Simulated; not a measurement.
The calculation used DFT PBEsol, scalar-relativistic, plane waves, PAW.

Cutoff 420 eV; k points 8×8×8 on the computed 4-atom cell (Γ-centred); Gaussian smearing, width 0.02 eV; no spin polarisation.

```xyz
4
Lattice="0.0000 2.8927 2.8927 2.8927 0.0000 2.8927 2.8927 2.8927 0.0000" Properties=species:S:1:pos:R:3 pbc="T T T"
Bi    0.0000    0.0000    0.0000
F     2.8927    2.8927    2.8927
F     1.4463    1.4463    1.4463
F     4.3629    4.4240    4.3564
```

Task: Is this geometry at equilibrium? Which atom feels the largest force?

Result: It isn't. Atom 4 (F) feels (-0.11, -0.41, -0.08) eV/Å, 0.428 eV/Å in size.

Task: Give all forces and the stress.

Result:
```tsv
atom	Fx	Fy	Fz
Bi1	0.005	0.002	0.006
F2	0.060	0.244	0.037
F3	0.047	0.160	0.036
F4	-0.112	-0.406	-0.080
```
Stress (GPa, compression positive):
```
-5.85 -0.14 -1.01
-0.14 -5.88 -0.24
-1.01 -0.24 -5.85
```

Spin–orbit coupling is left out, which can shift energies with elements as heavy as these.

Cost: the PBEsol single point behind this (4 atoms in its input) took 24 s of wall time on one thread (processor not recorded). The program was a development build.
